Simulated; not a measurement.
## AlRh: equation of state with PBEsol

The system is AlRh.

```xyz
2
Lattice="2.9773 0.0000 0.0000 0.0000 2.9773 0.0000 0.0000 0.0000 2.9773" Properties=species:S:1:pos:R:3 pbc="T T T"
Rh    1.4887    1.4887    1.4887
Al    0.0000    0.0000    0.0000
```

The cell comes from a database or a generator and needn't be the stable form of this composition.

```yaml
Program: an electronic-structure code
Task: equation of state
Functional: PBEsol
Potentials_or_basis: built-in PAW
Cutoff: 420 eV
Density_cutoff: 1680 eV
k_mesh: 9 × 9 × 9
Occupations: fermi-dirac, width 0.05 eV
Spin: no spin polarisation
```

The equilibrium volume is 13.12 Å³/atom. The bulk modulus is 213 GPa and the pressure derivative of the bulk modulus is 4.5.

Energy against volume, from the lowest point:
| volume (Å³/atom) | energy (meV/atom) |
| --- | --- |
| 12.404 | 28.39 |
| 12.668 | 10.67 |
| 12.932 | 1.51 |
| 13.196 | 0.00 |
| 13.460 | 5.31 |
| 13.724 | 16.72 |
| 13.988 | 33.63 |

All runs of the series together: 9.1 s on 2 threads of AMD EPYC 7R43 64-Core Processor (Zen 3) (shared host).
